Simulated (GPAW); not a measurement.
Ta2CN:

```
Ta N C
1.0
     3.14677    0.00000    0.00000
     0.00000    3.14677    0.00000
     0.00000    0.00000    4.45770
Ta N C
2 1 1
Direct
  0.50000 0.50000 0.50000
  0.00000 0.00000 0.00000
  0.50000 0.50000 0.00000
  0.00000 0.00000 0.50000
```

The cell comes from a database or a generator and needn't be the stable form of this composition.

Base run:

```yaml
Program: GPAW 26.7.0
Functional: PBEsol
Potentials_or_basis: PAW data sets generated in the run's folder for this functional
Cutoff: 800 eV
Basis: pw
k_mesh: 7 × 7 × 5
Occupations: fermi-dirac, width 0.05 eV
Spin: no spin polarisation
Hubbard_terms: Ta d U = 1 eV
```

Its results: pressure -7.5 GPa.

After a change of settings the same cell gave: pressure -2.4 GPa. Which change was it?
A. hubbard terms from Ta d U = 1 eV to Ta d U = 2 eV
B. hubbard terms from Ta d U = 1 eV to Ta d U = 3 eV
C. hubbard terms from Ta d U = 1 eV to none

B.

Caveats: U without spin polarisation on a metal has little footing.

Wall-clock times with 4 atoms in the input: PBEsol band structure, 49 s; PBEsol+U band structure (6 runs), 47 to 55 s each. They ran on one thread of AMD EPYC 9R45 (Zen 5). This isn't a like-for-like benchmark. The hosts were shared with other jobs.
